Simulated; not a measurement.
Input, command and steps of a relaxation.

```yaml
crystal:
  lattice:
    - [2.0083800738, 1.1595387762, 3.4722255999]
    - [-2.0083800738, 1.1595387762, 3.4722255999]
    - [0.0, -2.3190775524, 3.4722255999]
  atoms:
    - { symbol: Sb, position: [0.2336844785, 0.2336844785, 0.2336844785] }
    - { symbol: As, position: [0.7663135215, 0.7663135215, 0.7663135215] }
basis:
  ecutwfc: 420
kpoints:
  mp_grid: { grid: [12, 12, 12] }
hamiltonian:
  xc: pbesol
scf:
  occupations: { method: gaussian, width: 0.1 }
output:
  forces: true
  stress: true
  eigenvalues: true
relax:
  adjacent_minimum: "off"
  f_tol: 0.01
  max_steps: 30
  cell: { stress_tol: 0.1, fix: [volume] }
```

```bash
dft run input.yaml --threads 1 --pin off --max-ram 2560MiB --backend cpu --events-out ev --progress --plain --runs-dir out
```

These are results of DFT PBEsol, scalar-relativistic, plane waves, PAW, not measurements.

The volume is held at 0.97 times that of the relaxed cell.

Of 5 frames 4 are shown, positions in Å and forces in eV/Å; the SCF threshold varies from step to step. Steps run on the plane waves of an earlier cell, with a Pulay correction in the pressure. The basis is chosen afresh for the last frame, the zero of the energies, and at times for earlier ones too; energy and pressure step there, also at an unchanged geometry.

```xyz
2
Lattice="2.0084 1.1595 3.4722 -2.0084 1.1595 3.4722 0.0000 -2.3191 3.4722" Properties=species:S:1:pos:R:3:forces:R:3 pbc="T T T" step=1 free_energy_over_end_meV_per_atom=1.48 pressure_GPa=2.28
Sb    0.0000    0.0000    2.4342    0.0000    0.0000    0.1568
As    0.0000    0.0000    7.9824    0.0000    0.0000   -0.1568
2
Lattice="2.0128 1.1621 3.4568 -2.0128 1.1621 3.4568 0.0000 -2.3242 3.4568" Properties=species:S:1:pos:R:3:forces:R:3 pbc="T T T" step=2 free_energy_over_end_meV_per_atom=0.96 pressure_GPa=1.29
Sb    0.0000    0.0000    2.4528    0.0000    0.0000   -0.1278
As    0.0000    0.0000    7.9176    0.0000    0.0000    0.1278
2
Lattice="2.0161 1.1640 3.4456 -2.0161 1.1640 3.4456 0.0000 -2.3280 3.4456" Properties=species:S:1:pos:R:3:forces:R:3 pbc="T T T" step=3 free_energy_over_end_meV_per_atom=0.00 pressure_GPa=1.62
Sb    0.0000    0.0000    2.4329    0.0000    0.0000   -0.0100
As    0.0000    0.0000    7.9038    0.0000    0.0000    0.0100
2
Lattice="2.0161 1.1640 3.4456 -2.0161 1.1640 3.4456 0.0000 -2.3280 3.4456" Properties=species:S:1:pos:R:3:forces:R:3 pbc="T T T" step=5 free_energy_over_end_meV_per_atom=0.00 pressure_GPa=1.65
Sb    0.0000    0.0000    2.4318    0.0000    0.0000    0.0006
As    0.0000    0.0000    7.9049    0.0000    0.0000   -0.0006
```

Time: 2.9 min on 1 thread of Intel(R) Xeon(R) Processor @ 2.50GHz (Skylake/Cascade Lake) (shared host), peak memory 0.52 GiB.